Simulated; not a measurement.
## BeH₂, one structure, two calculations

Cell: an entry of the Crystallography Open Database (COD), ions relaxed with PBE at fixed cell.

Space group Ibam (No. 72); a = 4.1600, b = 9.0820, c = 7.7070 Å.

| site | Wyckoff | site symmetry | x | y | z |
| --- | --- | --- | --- | --- | --- |
| Be1 | 8j | ..m | 0.1199 | 0.1674 | 0.0000 |
| Be5 | 4a | 222 | 0.0000 | 0.0000 | 0.7500 |
| H7 | 8j | ..m | 0.2783 | 0.3083 | 0.0000 |
| H11 | 16k | 1 | 0.7219 | 0.5879 | 0.3485 |

One atom of each set is listed; the run and its k-mesh use a cell of 18 atoms with edges of 6.31, 6.31, 6.31 Å.

First run. All values are calculated (DFT, PBE, plane waves and PAW, scalar-relativistic, 420 eV cutoff, Γ-centred 8×8×8 k-points, Fermi–Dirac smearing 0.02 eV), not measured.

| site | V_zz (10²¹ V/m²) | η |
| --- | --- | --- |
| Be1 | 0.045 | 0.96 |
| Be5 | -0.049 | 0.04 |
| H7 | 1.37 | 0.33 |
| H11 | 1.28 | 0.40 |

Second run. The same atoms and settings, except that the functional is r2SCAN and the cutoff is 500 eV.

(1) Given the first result, estimate the second.

Answers

(1) 

| site | V_zz | η | change of V_zz |
| --- | --- | --- | --- |
| Be1 | 0.050 | 0.90 | 0.00 |
| Be5 | -0.045 | 0.06 | 0.00 |
| H7 | 1.40 | 0.32 | +0.03 |
| H11 | 1.31 | 0.39 | +0.03 |

No V_zz moves by more than 0.03. In per cent, |V_zz| changes by +2 on H (all sites that start above 0.5).

Time and hardware: of two timed runs behind this (inputs of 18 atoms), the shorter took 1.8 min of wall time and the longer 2 min, on one thread of Arm Neoverse N1. Launch command: `dft run input.yaml --threads 1 --pin off --max-ram 2560MiB --backend cpu --events-out ev --progress --plain --runs-dir out`. The hosts were shared with other jobs. The program was a development build.
